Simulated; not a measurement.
Computed properties of TlBr

```
Tl Br
1.0
     0.00000    3.34204    3.34204
     3.34204    0.00000    3.34204
     3.34204    3.34204    0.00000
Tl Br
1 1
Direct
  0.00000 0.00000 0.00000
  0.50000 0.50000 0.50000
```

Atoms are numbered in the order listed.

The conventional cell has a = 6.684 Å, b = 6.684 Å, c = 6.684 Å, α = 90.00°, β = 90.00°, γ = 90.00°. Around Tl (atom 1) lie 6 Br at 3.34 Å. Br (atom 2) is surrounded by 6 Tl at 3.34 Å.

The cell is the one relaxed in the Materials Project (mp-568560), not relaxed further here; entries there can be hypothetical.

No spin–orbit coupling, which matters for the heavy atoms here.

Levels of theory: DFT, r2SCAN, all-electron LAPW, scalar-relativistic; DFT, r2SCAN, PAW with the program's default frozen-core files, scalar-relativistic.

For LAPW: a Γ-centred 6×6×6 k mesh, Fermi–Dirac smearing of 0.02 eV, basis error target 1 meV/atom, no spin polarisation. PAW takes a cutoff of 500 eV at this cell (files made with PBE, cores remade for this functional). The runs share mesh, smearing and spin set-up. Values come from LAPW unless marked.

```yaml
Löwdin_charges_with_0.02_e_of_the_cell_spilling_out_of_the_atomic_basis_so_their_sizes_and_signs_hang_on_that_basis: Tl1 0.26, Br2 -0.25 e
Volume_per_atom: 37.33 Å³
Pressure_at_this_cell: 0.0 kbar
```

(1) Give the computed value. Band gap.

(2) Bader charges (from the PAW run): what does the calculation give?

## Answers

(1) 2.51 eV, direct at L (0.5, 0.5, 0.5).

(2) Tl1 +0.68, Br2 -0.68 e.

Timing: of two timed runs behind this (inputs of 2 atoms), the shorter took 16 s of wall time and the longer 20 s, on one thread (processor not recorded). The program was a development build.
